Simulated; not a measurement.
YbP: band structure with PBE

The system is YbP.

```
Yb P
1.0
     0.00000    2.77575    2.77575
     2.77575    0.00000    2.77575
     2.77575    2.77575    0.00000
Yb P
1 1
Cartesian
  2.7757 2.7757 2.7757
  0.0000 0.0000 0.0000
```

```
Program                             : unnamed code
Task                                : band structure
Functional                          : PBE
Potentials or basis                 : built-in PAW
Cutoff                              : 420 eV (not typed: the program's choice for these potentials)
k mesh                              : 6 × 6 × 6
Occupations                         : fermi-dirac, width 0.05 eV
Spin                                : non-collinear spin, ferromagnetic start, spin-orbit coupling
Starting moments                    : [[1.0, 0.0, 0.0], [0.0, 0.0, 0.0]] μB
Path                                : [["G", "X", "W", "K", "G", "L", "U", "W", "L", "K"], ["U", "X"]]
Points for each segment of the path : 14
```

- Pressure: 2.0 GPa
- Band gap on the k mesh: none (metal or under the smearing width)
- Net moment: 0.00 μB per cell
- Absolute moment: 0.00 μB per cell

Levels at the corners of the path, in eV from the Fermi level:
```tsv
point	band 27	band 28	band 29	band 30	band 31	band 32	band 33	band 34
Γ	1.36	1.36	1.36	1.36	2.60	2.60	2.60	2.60
X	0.25	0.25	0.37	0.37	0.38	0.38	4.42	4.42
W	-0.25	-0.25	-0.16	-0.16	4.15	4.15	4.22	4.22
K	-0.23	-0.23	-0.08	-0.08	2.40	2.40	5.68	5.68
Γ	1.36	1.36	1.36	1.36	2.60	2.60	2.60	2.60
L	-0.26	-0.26	-0.22	-0.22	4.79	4.79	5.90	5.90
U	-0.23	-0.23	-0.08	-0.08	2.40	2.40	5.68	5.68
W	-0.25	-0.25	-0.16	-0.16	4.15	4.15	4.22	4.22
L	-0.26	-0.26	-0.22	-0.22	4.79	4.79	5.90	5.90
K	-0.23	-0.23	-0.08	-0.08	2.40	2.40	5.68	5.68
U	-0.23	-0.23	-0.08	-0.08	2.40	2.40	5.68	5.68
X	0.25	0.25	0.37	0.37	0.38	0.38	4.42	4.42
```

Moments on the atoms (μB; x, y, z):
```
Yb  0.00 0.00 0.00
P   0.00 0.00 0.00
```

It took 59 s on 2 threads of Arm Neoverse V1, with other jobs on the host, peak memory 0.52 GiB.

Caveat: without U or exact exchange the f levels are misplaced, which can close gaps and shift moments and volumes; the starting moments weren't kept; the thresholds are loose for stress. The state reached can hang on the start; a lower one may exist.
